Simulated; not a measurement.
# PbSeO3: relaxation, part 2 of 3

Aim: for PbSeO3, relax the crystal.

DFT PBE+D3(BJ), scalar-relativistic, plane waves, PAW. Earlier steps stand in the parts before.

### Step 3. Rough relaxation on the coarse mesh

File input.yaml:

```yaml
crystal:
  lattice:
    - [4.552, 0.0, 0.0]
    - [0.0, 5.525, 0.0]
    - [-1.8727708832, 0.0, 6.3631295931]
  atoms:
    - { symbol: Pb, position: [0.6389, 0.25, 0.3018] }
    - { symbol: Pb, position: [0.3611, 0.75, 0.6982] }
    - { symbol: Se, position: [0.0859, 0.75, 0.1622] }
    - { symbol: Se, position: [0.9141, 0.25, 0.8378] }
    - { symbol: O, position: [0.7068, 0.75, 0.1267] }
    - { symbol: O, position: [0.2932, 0.25, 0.8733] }
    - { symbol: O, position: [0.1991, 0.5144, 0.3322] }
    - { symbol: O, position: [0.8009, 0.0144, 0.6678] }
    - { symbol: O, position: [0.8009, 0.4856, 0.6678] }
    - { symbol: O, position: [0.1991, 0.9856, 0.3322] }
basis:
  ecutwfc: 420
kpoints:
  mp_grid: { grid: [4, 4, 4] }
hamiltonian:
  xc: pbe
  dispersion: d3bj
scf:
  occupations: { method: gaussian, width: 0.1 }
output:
  forces: true
  stress: true
  eigenvalues: true
relax:
  adjacent_minimum: "off"
  f_tol: 0.05
  max_steps: 70
  cell: { stress_tol: 0.5 }
```

Launch:

```bash
$ dft run input.yaml --threads 2 --pin off --max-ram 5120MiB --backend cpu --events-out ev --progress --plain --runs-dir out
```

Log:

```text
Warning: RAYON_NUM_THREADS=2 ignored (pool sized by the plan → 2); use --threads N
[... 10 set-up lines as earlier in the session ...]
Crystal: 10 atoms, lattice volume = 160.031 Å³
Basis set: ecut = 420 eV, 3137 PW (Γ), exchange–correlation on 64×80×90 points (8 copies of the dense FFT grid, shifted against one another)
Bands: 58, of which v1, the nominal top of the filled ones, is band 48 counted from 1 (47 counted from 0)
[... 2 set-up lines as earlier in the session ...]
k-points: 30 of 64
[... 10 set-up lines as earlier in the session ...]
SCF iter   1: F=—  HF=-38152.955716 eV  |F-HF|=—  |Δ(HF+E_count)|=         —  Δρ=1.60e-3  dr2=1.58e-3  ethr=1.77e-3  ⟨swp⟩=6.7  Hψ=7286  notcnv=0
preconditioner: auto → Resta (q_TF=auto, 2.506 Å⁻¹)  ε∞=4.1  [insulator: Δε(μ)=3.078 eV  Ē_g=14.590 eV  σ=0.100 eV  W_gap=1.00  n_scr=44 (ndim 8)  ℏωp=25.6 eV  f_vac=0.045  D(μ)=0.00/eV (n_scr^D=0)  ε∞_Penn≈4.1]
SCF iter   2: F=—  HF=-38152.957977 eV  |F-HF|=—  |Δ(HF+E_count)|=   2.26e-3  Δρ=8.76e-4  dr2=4.24e-4  ethr=1.64e-6  ⟨swp⟩=2.0  Hψ=3430  notcnv=0
SCF iter   3: F=—  HF=-38152.958889 eV  |F-HF|=—  |Δ(HF+E_count)|=   9.12e-4  Δρ=3.93e-4  dr2=1.40e-4  ethr=4.42e-7  ⟨swp⟩=2.0  Hψ=2470  notcnv=0
SCF iter   4: F=—  HF=-38152.959133 eV  |F-HF|=—  |Δ(HF+E_count)|=   2.44e-4  Δρ=1.56e-4  dr2=3.11e-5  ethr=1.46e-7  ⟨swp⟩=2.0  Hψ=2782  notcnv=0
SCF iter   5: F=—  HF=-38152.959105 eV  |F-HF|=—  |Δ(HF+E_count)|=   2.87e-5  Δρ=4.12e-5  dr2=2.85e-6  ethr=3.24e-8  ⟨swp⟩=2.0  Hψ=2672  notcnv=0
SCF iter   6: F=—  HF=-38152.959108 eV  |F-HF|=—  |Δ(HF+E_count)|=   3.77e-6  Δρ=1.18e-5  dr2=3.37e-7  ethr=2.97e-9  ⟨swp⟩=2.0  Hψ=2302  notcnv=0
SCF iter   7: F=-38152.959109 eV  HF=-38152.959109 eV  |F-HF|=4.09e-8  |Δ(HF+E_count)|=   3.52e-7  Δρ=4.35e-6  dr2=3.62e-8  ethr=1.04e-10  ⟨swp⟩=8.3  Hψ=7683  notcnv=0
WARN: dispersion: an atom stands within reach of a switch of its C6 between two reference coordination numbers of its element: through that C6 alone, e_disp changes by 0.025 eV or more while the distances to its neighbours run over a stretch of 0.05 Å that contains this geometry (sites counted from 0 in the run's list of atoms or, in a supercell that it derives, in that cell's: here a list of 10) — site 0 (Pb): coordination number 3.630 (about 3.03 to 4.23 with every neighbour 0.05 Å farther or nearer), switch near 3.409 between the references 3.910 (weight 0.85) and 2.908 (weight 0.15), e_disp changing by some 0.05 eV; site 1 (Pb): coordination number 3.630 (about 3.03 to 4.23 with every neighbour 0.05 Å farther or nearer), switch near 3.409 between the references 3.910 (weight 0.85) and 2.908 (weight 0.15), e_disp changing by some 0.05 eV; some 0.09 eV in sum. This is how the published method behaves, and the energy and the forces stay consistent. Where you compare this geometry's total energy with another's, compare their components.e_disp too, and, where the geometries are yours to choose, keep both on one side of the switch, which a site's coordination number tells: a relaxation that ends in reach of it can search the other side under relax.adjacent_minimum: search, except where no move that the cell, the constraints and the symmetry allow carries the atom there
SCF 1 converged in 7 iterations: F = -38152.959109 eV  dr2 = 3.62e-8
relax step   1: F+E_penalty+E_count = -38152.95910873 eV  Δ(F+E_penalty+E_count) = +0.000e0 eV  max|allowed force component| = 1.088e0 eV/Å  Δτ_max = 0.0000 Å  P = +4.427 GPa  Ω = 160.031 Å³  (7 SCF iters, dr2 threshold 1.00e-7 eV, accepted)
Crystal: 10 atoms, lattice volume = 168.049 Å³
Basis set: ecut = 420 eV, 3293 PW (Γ), exchange–correlation on 64×80×90 points (8 copies of the dense FFT grid, shifted against one another)
Initial density: handed on by an earlier stage of this run
Initial wavefunctions: those handed on with the density
iter 1 solved again at ethr=6.73e-5 eV; its pass at ethr=3.10e-3 eV (dr2=6.46e-2 eV) is discarded
SCF iter   1: F=—  HF=-38153.022235 eV  |F-HF|=—  |Δ(HF+E_count)|=         —  Δρ=8.71e-3  dr2=6.23e-2  ethr=6.73e-5  ⟨swp⟩=1.0  Hψ=8288  notcnv=0
preconditioner: auto → Resta (q_TF=auto, 2.485 Å⁻¹)  ε∞=4.0  [insulator: Δε(μ)=2.870 eV  Ē_g=14.328 eV  σ=0.100 eV  W_gap=1.00  n_scr=44 (ndim 8)  ℏωp=25.0 eV  f_vac=0.062  D(μ)=0.00/eV (n_scr^D=0)  ε∞_Penn≈4.0]
SCF iter   2: F=—  HF=-38153.013607 eV  |F-HF|=—  |Δ(HF+E_count)|=   8.63e-3  Δρ=4.39e-3  dr2=1.54e-2  ethr=6.49e-5  ⟨swp⟩=2.0  Hψ=2196  notcnv=0
SCF iter   3: F=—  HF=-38153.013215 eV  |F-HF|=—  |Δ(HF+E_count)|=   3.92e-4  Δρ=2.03e-3  dr2=5.87e-3  ethr=1.60e-5  ⟨swp⟩=2.1  Hψ=2507  notcnv=0
SCF iter   4: F=—  HF=-38153.012452 eV  |F-HF|=—  |Δ(HF+E_count)|=   7.63e-4  Δρ=5.15e-4  dr2=4.07e-4  ethr=6.11e-6  ⟨swp⟩=2.0  Hψ=2770  notcnv=0
SCF iter   5: F=—  HF=-38153.012490 eV  |F-HF|=—  |Δ(HF+E_count)|=   3.85e-5  Δρ=2.92e-4  dr2=1.21e-4  ethr=4.23e-7  ⟨swp⟩=2.0  Hψ=2931  notcnv=0
SCF iter   6: F=—  HF=-38153.012513 eV  |F-HF|=—  |Δ(HF+E_count)|=   2.27e-5  Δρ=7.52e-5  dr2=7.04e-6  ethr=1.26e-7  ⟨swp⟩=2.1  Hψ=2386  notcnv=0
SCF iter   7: F=-38153.012524 eV  HF=-38153.012523 eV  |F-HF|=3.43e-7  |Δ(HF+E_count)|=   1.03e-5  Δρ=1.70e-5  dr2=5.40e-7  ethr=1.04e-9  ⟨swp⟩=4.8  Hψ=8230  notcnv=0
WARN: dispersion: an atom stands within reach of a switch of its C6 between two reference coordination numbers of its element: through that C6 alone, e_disp changes by 0.025 eV or more while the distances to its neighbours run over a stretch of 0.05 Å that contains this geometry (sites counted from 0 in the run's list of atoms or, in a supercell that it derives, in that cell's: here a list of 10) — site 0 (Pb): coordination number 3.034 (about 2.51 to 3.56 with every neighbour 0.05 Å farther or nearer), switch near 3.409 between the references 2.908 (weight 0.95) and 3.910 (weight 0.05), e_disp changing by some 0.04 eV; site 1 (Pb): coordination number 3.034 (about 2.51 to 3.56 with every neighbour 0.05 Å farther or nearer), switch near 3.409 between the references 2.908 (weight 0.95) and 3.910 (weight 0.05), e_disp changing by some 0.04 eV; some 0.08 eV in sum. This is how the published method behaves, and the energy and the forces stay consistent. Where you compare this geometry's total energy with another's, compare their components.e_disp too, and, where the geometries are yours to choose, keep both on one side of the switch, which a site's coordination number tells: a relaxation that ends in reach of it can search the other side under relax.adjacent_minimum: search, except where no move that the cell, the constraints and the symmetry allow carries the atom there
SCF 2 converged in 7 iterations: F = -38153.012524 eV  dr2 = 5.40e-7
relax step   2: F+E_penalty+E_count = -38153.01252378 eV  Δ(F+E_penalty+E_count) = -5.342e-2 eV  max|allowed force component| = 5.791e-1 eV/Å  Δτ_max = 0.0658 Å  P = -0.745 GPa  Ω = 168.049 Å³  energy of the carried Pulay correction = -2.284e-2 eV  (7 SCF iters, dr2 threshold 1.00e-6 eV, accepted)
Crystal: 10 atoms, lattice volume = 163.860 Å³
Basis set: ecut = 420 eV, 3201 PW (Γ), exchange–correlation on 64×80×90 points (8 copies of the dense FFT grid, shifted against one another)
iter 1 solved again at ethr=2.97e-5 eV; its pass at ethr=3.10e-3 eV (dr2=2.85e-2 eV) is discarded
SCF iter   1: F=—  HF=-38153.075504 eV  |F-HF|=—  |Δ(HF+E_count)|=         —  Δρ=6.83e-3  dr2=2.84e-2  ethr=2.97e-5  ⟨swp⟩=2.0  Hψ=8599  notcnv=0
preconditioner: auto → Resta (q_TF=auto, 2.496 Å⁻¹)  ε∞=4.1  [insulator: Δε(μ)=2.893 eV  Ē_g=14.394 eV  σ=0.100 eV  W_gap=1.00  n_scr=44 (ndim 8)  ℏωp=25.3 eV  f_vac=0.048  D(μ)=0.00/eV (n_scr^D=0)  ε∞_Penn≈4.1]
SCF iter   2: F=—  HF=-38153.071087 eV  |F-HF|=—  |Δ(HF+E_count)|=   4.42e-3  Δρ=3.35e-3  dr2=7.02e-3  ethr=2.96e-5  ⟨swp⟩=2.2  Hψ=2415  notcnv=0
SCF iter   3: F=—  HF=-38153.070614 eV  |F-HF|=—  |Δ(HF+E_count)|=   4.72e-4  Δρ=9.70e-4  dr2=1.10e-3  ethr=7.31e-6  ⟨swp⟩=2.0  Hψ=2396  notcnv=0
SCF iter   4: F=—  HF=-38153.070435 eV  |F-HF|=—  |Δ(HF+E_count)|=   1.79e-4  Δρ=2.51e-4  dr2=9.57e-5  ethr=1.14e-6  ⟨swp⟩=2.0  Hψ=2543  notcnv=0
SCF iter   5: F=—  HF=-38153.070448 eV  |F-HF|=—  |Δ(HF+E_count)|=   1.34e-5  Δρ=6.16e-5  dr2=6.29e-6  ethr=9.97e-8  ⟨swp⟩=2.0  Hψ=3165  notcnv=0
SCF iter   6: F=-38153.070452 eV  HF=-38153.070451 eV  |F-HF|=1.13e-6  |Δ(HF+E_count)|=   2.74e-6  Δρ=2.71e-5  dr2=8.23e-7  ethr=1.04e-9  ⟨swp⟩=6.9  Hψ=7607  notcnv=0
WARN: dispersion: an atom stands within reach of a switch of its C6 between two reference coordination numbers of its element: through that C6 alone, e_disp changes by 0.025 eV or more while the distances to its neighbours run over a stretch of 0.05 Å that contains this geometry (sites counted from 0 in the run's list of atoms or, in a supercell that it derives, in that cell's: here a list of 10) — site 0 (Pb): coordination number 3.320 (about 2.75 to 3.89 with every neighbour 0.05 Å farther or nearer), switch near 3.409 between the references 2.908 (weight 0.67) and 3.910 (weight 0.33), e_disp changing by some 0.04 eV; site 1 (Pb): coordination number 3.320 (about 2.75 to 3.89 with every neighbour 0.05 Å farther or nearer), switch near 3.409 between the references 2.908 (weight 0.67) and 3.910 (weight 0.33), e_disp changing by some 0.04 eV; some 0.09 eV in sum. This is how the published method behaves, and the energy and the forces stay consistent. Where you compare this geometry's total energy with another's, compare their components.e_disp too, and, where the geometries are yours to choose, keep both on one side of the switch, which a site's coordination number tells: a relaxation that ends in reach of it can search the other side under relax.adjacent_minimum: search, except where no move that the cell, the constraints and the symmetry allow carries the atom there
SCF 3 converged in 6 iterations: F = -38153.070452 eV  dr2 = 8.23e-7
relax step   3: F+E_penalty+E_count = -38153.07045194 eV  Δ(F+E_penalty+E_count) = -5.793e-2 eV  max|allowed force component| = 3.158e-1 eV/Å  Δτ_max = 0.0497 Å  P = +1.684 GPa  Ω = 163.860 Å³  energy of the carried Pulay correction = -1.105e-2 eV  (6 SCF iters, dr2 threshold 1.00e-6 eV, accepted)
[... 13 lines left out ...]
relax step   4: F+E_penalty+E_count = -38153.07858534 eV  Δ(F+E_penalty+E_count) = -8.133e-3 eV  max|allowed force component| = 8.609e-2 eV/Å  Δτ_max = 0.0222 Å  P = +0.124 GPa  Ω = 165.180 Å³  energy of the carried Pulay correction = -1.479e-2 eV  (7 SCF iters, dr2 threshold 1.00e-6 eV, accepted)
[... 12 lines left out ...]
relax step   5: F+E_penalty+E_count = -38153.07975554 eV  Δ(F+E_penalty+E_count) = -1.170e-3 eV  max|allowed force component| = 2.456e-2 eV/Å  Δτ_max = 0.0091 Å  P = -0.018 GPa  Ω = 165.083 Å³  energy of the carried Pulay correction = -1.452e-2 eV  (6 SCF iters, dr2 threshold 4.63e-7 eV, accepted)
Initial wavefunctions: pseudopotential atomic-orbital guess (no wavefunctions were taken with the density)
iter 1 solved again at ethr=9.52e-8 eV; its pass at ethr=3.10e-3 eV (dr2=9.14e-5 eV) is discarded
SCF iter   1: F=—  HF=-38153.091490 eV  |F-HF|=—  |Δ(HF+E_count)|=         —  Δρ=5.00e-4  dr2=2.64e-5  ethr=9.52e-8  ⟨swp⟩=3.0  Hψ=11192  notcnv=0
preconditioner: auto → Resta (q_TF=auto, 2.493 Å⁻¹)  ε∞=4.1  [insulator: Δε(μ)=2.870 eV  Ē_g=14.314 eV  σ=0.100 eV  W_gap=1.00  n_scr=44 (ndim 8)  ℏωp=25.2 eV  f_vac=0.050  D(μ)=0.00/eV (n_scr^D=0)  ε∞_Penn≈4.1]
SCF iter   2: F=—  HF=-38153.095868 eV  |F-HF|=—  |Δ(HF+E_count)|=   4.38e-3  Δρ=2.49e-4  dr2=8.91e-6  ethr=2.75e-8  ⟨swp⟩=2.0  Hψ=2876  notcnv=0
SCF iter   3: F=—  HF=-38153.097122 eV  |F-HF|=—  |Δ(HF+E_count)|=   1.25e-3  Δρ=1.11e-4  dr2=1.07e-6  ethr=9.28e-9  ⟨swp⟩=2.0  Hψ=2302  notcnv=0
SCF iter   4: F=—  HF=-38153.097425 eV  |F-HF|=—  |Δ(HF+E_count)|=   3.02e-4  Δρ=4.02e-6  dr2=1.67e-8  ethr=1.11e-9  ⟨swp⟩=2.0  Hψ=2880  notcnv=0
SCF iter   5: F=-38153.097425 eV  HF=-38153.097425 eV  |F-HF|=5.14e-9  |Δ(HF+E_count)|=   4.00e-9  Δρ=1.78e-6  dr2=4.53e-9  ethr=1.04e-11  ⟨swp⟩=4.8  Hψ=6524  notcnv=0
WARN: dispersion: an atom stands within reach of a switch of its C6 between two reference coordination numbers of its element: through that C6 alone, e_disp changes by 0.025 eV or more while the distances to its neighbours run over a stretch of 0.05 Å that contains this geometry (sites counted from 0 in the run's list of atoms or, in a supercell that it derives, in that cell's: here a list of 10) — site 0 (Pb): coordination number 3.250 (about 2.69 to 3.81 with every neighbour 0.05 Å farther or nearer), switch near 3.409 between the references 2.908 (weight 0.78) and 3.910 (weight 0.22), e_disp changing by some 0.04 eV; site 1 (Pb): coordination number 3.250 (about 2.69 to 3.81 with every neighbour 0.05 Å farther or nearer), switch near 3.409 between the references 2.908 (weight 0.78) and 3.910 (weight 0.22), e_disp changing by some 0.04 eV; some 0.08 eV in sum. This is how the published method behaves, and the energy and the forces stay consistent. Where you compare this geometry's total energy with another's, compare their components.e_disp too, and, where the geometries are yours to choose, keep both on one side of the switch, which a site's coordination number tells: a relaxation that ends in reach of it can search the other side under relax.adjacent_minimum: search, except where no move that the cell, the constraints and the symmetry allow carries the atom there
SCF 6 converged in 5 iterations: F = -38153.097425 eV  dr2 = 4.53e-9
relax step   6: F+E_penalty+E_count = -38153.09742473 eV  Δ(F+E_penalty+E_count) = -1.767e-2 eV  max|allowed force component| = 2.468e-2 eV/Å  Δτ_max = 0.0000 Å  P = +0.149 GPa  Ω = 165.083 Å³  stress off target by 2.13e-1 GPa  SCF on the basis re-selected at this cell (its energy is not comparable with the rows above)  (5 SCF iters)
basis re-selected at this cell: Δ(F+E_penalty+E_count) = -1.767e-2 eV, ΔP = +0.167 GPa vs the last step (what re-selecting the basis moved, of the pressure what is left beyond the Pulay correction that the steps carried, after the strain that the cell walked since its last selection, with what the two solves' SCF thresholds leave and, on support functions, any second-order correction that the steps lacked; it is no measure of the basis error at this ecutwfc). This SCF's stress stands 2.13e-1 GPa from its target on what of the cell is left free (relax.cell.stress_tol is 5.00e-1 GPa) and its largest allowed force component is 2.47e-2 eV/Å (relax.f_tol is 5.00e-2 eV/Å): within both
SCF converged after 5 iterations
Free energy (F): -38153.097425 eV
Harris-Foulkes:  -38153.097425 eV  (|F-HF|=5.14e-9)
Internal energy: -38153.097425 eV  (E = F + TS)
E sigma→0 (E₀):  -38153.097425 eV
Fermi energy:    8.155620 eV
--- Per-component energies (eV) ---
  E_band       = -1027.964006
  E_kinetic    = 1849.684424
  E_local      = -9820.460468  (includes V_loc(G=0)·N_el)
  E_nonlocal   = -188.161225
  E_hartree    = 4300.373007
  E_xc         = -1090.492431
  E_vxc        = -1022.553618  (∫ρ·V_xc dr)
  E_paw        = -25582.152876  (= ΣΔE_a)
  E_vpaw       = -447.233650  (= ΣTr[D̂ρ^β])
  E_aug_tail   = 0.013226  (compensation charges beyond the density's cutoff)
  E_ewald      = -7619.833425
  E_disp       = -2.067657  (pairwise vdW)
  E_smearing   = -0.000000  (= −TS)
  E_closure    = -0.000000  (closes the sum)
  Σ components = -38153.097425   (vs F -38153.097425, Δ=0.00e0)
--- Forces (eV/Å), atoms counted from 1 ---
  atom   1  Pb     0.02467869    -0.00000000     0.00415706
  atom   2  Pb    -0.02467869     0.00000000    -0.00415706
  atom   3  Se     0.01312530    -0.00000000     0.02069586
  atom   4  Se    -0.01312530     0.00000000    -0.02069586
  atom   5  O      0.00072088     0.00000000     0.00633256
  atom   6  O     -0.00072088    -0.00000000    -0.00633256
  atom   7  O     -0.01877596     0.00775528    -0.01565473
  atom   8  O      0.01877596     0.00775528     0.01565473
  atom   9  O      0.01877596    -0.00775528     0.01565473
  atom  10  O     -0.01877596    -0.00775528    -0.01565473
  max |Σ_I F_I| component: 3.47e-18 eV/Å
--- Stress (GPa, compression-positive) ---
        0.103781      -0.000000      -0.084809
       -0.000000       0.195254      -0.000000
       -0.084809      -0.000000       0.147078
  P = ⅓ Tr σ = 0.1487 GPa (1.487 kbar)
--- Band table (eV; the first three rows and the last of 30) ---
  k-point 0: bands = ["-42.3585", "-42.3579", "-42.3579", "-42.3577", "-42.2361", "-42.2357", "-42.2286", "-42.2286", "-42.1773", "-42.1772", "-13.5658", "-13.3526", "-10.8388", "-10.7064", "-10.6873", "-10.6677", "-8.7633", "-8.7630", "-8.7520", "-8.7439", "-8.7368", "-8.7290", "-8.7231", "-8.7156", "-8.6849", "-8.6727", "-3.8804", "-3.2912", "-0.0534", "0.1743", "1.1166", "1.2419", "1.2745", "2.0900", "2.1688", "2.3934", "3.8106", "4.3570", "4.7831", "4.8028", "4.8361", "5.1226", "5.2068", "5.5598", "5.7067", "5.8150", "5.9380", "5.9967", "10.4436", "11.2438", "11.4641", "11.7157", "11.9956", "12.0474", "12.4740", "12.7063", "12.7241", "13.5847"]
  k-point 1: bands = ["-42.3585", "-42.3579", "-42.3579", "-42.3577", "-42.2361", "-42.2357", "-42.2286", "-42.2286", "-42.1773", "-42.1772", "-13.5366", "-13.3757", "-10.8262", "-10.7259", "-10.6989", "-10.6827", "-8.7655", "-8.7613", "-8.7504", "-8.7448", "-8.7438", "-8.7294", "-8.7267", "-8.7092", "-8.6858", "-8.6391", "-3.8036", "-3.3656", "-0.4164", "0.5943", "1.0797", "1.2850", "1.3494", "1.9464", "2.2125", "2.5288", "3.8432", "4.4348", "4.6402", "4.6722", "4.9435", "4.9632", "5.2514", "5.3767", "5.7089", "5.8985", "5.9120", "6.0634", "10.4610", "10.8628", "11.5635", "11.7224", "11.8395", "11.9759", "12.6011", "12.7461", "12.9550", "13.5916"]
  k-point 2: bands = ["-42.3585", "-42.3579", "-42.3579", "-42.3577", "-42.2361", "-42.2357", "-42.2286", "-42.2286", "-42.1773", "-42.1772", "-13.4918", "-13.4143", "-10.8102", "-10.7431", "-10.7123", "-10.7010", "-8.7660", "-8.7607", "-8.7498", "-8.7482", "-8.7448", "-8.7267", "-8.7237", "-8.7100", "-8.6867", "-8.6115", "-3.6757", "-3.4914", "-0.5807", "0.7173", "1.0936", "1.3766", "1.4773", "1.7560", "2.3340", "2.7725", "3.4652", "4.5296", "4.5903", "4.7475", "4.8493", "5.0405", "5.1748", "5.2900", "5.7118", "5.8873", "5.9517", "6.0535", "10.6188", "10.6353", "11.0906", "11.7079", "11.8090", "12.1419", "12.5931", "13.0214", "13.0903", "13.5897"]
  k-point 29: bands = ["-42.3584", "-42.3584", "-42.3576", "-42.3576", "-42.2359", "-42.2359", "-42.2285", "-42.2285", "-42.1772", "-42.1772", "-13.3328", "-13.3328", "-10.8632", "-10.8632", "-10.7739", "-10.7739", "-8.7709", "-8.7709", "-8.7403", "-8.7403", "-8.7280", "-8.7280", "-8.7090", "-8.7090", "-8.6687", "-8.6687", "-3.8060", "-3.8060", "-0.1214", "-0.1214", "1.5741", "1.5741", "1.8057", "1.8057", "2.4184", "2.4184", "4.0487", "4.0487", "4.2562", "4.2562", "5.3230", "5.3230", "5.4592", "5.4592", "5.9508", "5.9508", "6.3094", "6.3094", "10.5694", "10.5694", "11.3027", "11.3027", "12.0687", "12.0687", "12.4350", "12.4350", "12.7308", "12.7308"]
--- Relaxed structure (5 steps of the walk, 5 accepted, 1 SCFs on fresh bases) ---
  F+E_penalty+E_count = -38153.09742473 eV   max|allowed force component| = 2.468e-2 eV/Å   (the final SCF, on the basis selected at the relaxed cell)
  cell:  # Å, volume = 165.0828 Å³
    - [4.574506144197618, 2.1220858615039602e-18, -0.019114050190234884]
    - [2.575686376276226e-18, 5.601216922937648, -1.6153363202159634e-17]
    - [-1.9087493607825754, -1.9476853189049698e-17, 6.450782638531448]
  atoms:
    - { symbol: Pb, position: [0.639505727805824, 0.24999999999999997, 0.3010072581123662] }
    - { symbol: Pb, position: [0.36049427219417596, 0.7500000000000001, 0.6989927418876342] }
    - { symbol: Se, position: [0.0822057987645888, 0.7500000000000001, 0.15905097064708762] }
    - { symbol: Se, position: [0.9177942012354111, 0.24999999999999997, 0.8409490293529124] }
    - { symbol: O, position: [0.6953589725856575, 0.7500000000000001, 0.11651499695353465] }
    - { symbol: O, position: [0.3046410274143425, 0.24999999999999997, 0.8834850030464654] }
    - { symbol: O, position: [0.19475059577637888, 0.513683613033017, 0.33059846490710254] }
    - { symbol: O, position: [0.8052494042236212, 0.013683613033017076, 0.6694015350928976] }
    - { symbol: O, position: [0.8052494042236212, 0.4863163869669828, 0.6694015350928976] }
    - { symbol: O, position: [0.19475059577637888, 0.9863163869669829, 0.33059846490710254] }
```

Run time: 45 s. Hardware: 2 threads of Arm Neoverse V2, shared host; peak memory 0.61 GiB.

The steps of the relaxation:

```
step  energy from step 1 (eV/cell)  largest force component (eV/Å)  pressure (GPa)  volume (Å³)
   1                        0.0000                          1.0884            4.43       160.03
   2                       -0.0534                          0.5791           -0.75       168.05
   3                       -0.1113                          0.3158            1.68       163.86
   4                       -0.1195                          0.0861            0.12       165.18
   5                       -0.1206                          0.0246           -0.02       165.08
   6                       -0.1383                          0.0247            0.15       165.08
```

Step 1 is the start. Step 6 repeats the geometry before it on a plane-wave basis chosen anew for that cell, so its energy need not be comparable with the rows above.

|  | before | after | change |
| --- | --- | --- | --- |
| a (Å) | 4.552 | 4.575 | +0.5 % |
| b (Å) | 5.525 | 5.601 | +1.4 % |
| c (Å) | 6.633 | 6.727 | +1.4 % |
| β (°) | 106.40 | 106.72 | +0.3 % |
| volume (Å³/atom) | 16.00 | 16.51 | +3.2 % |
| shortest distance (Å) | 1.674 | 1.709 | +2.1 % |
| space group (0.01 Å) | P2_1/m | P2_1/m | same |

Forces and stress were held to the start's 4 operations: a distortion of lower symmetry was not tested.

(Continued in part 3 of 3.)
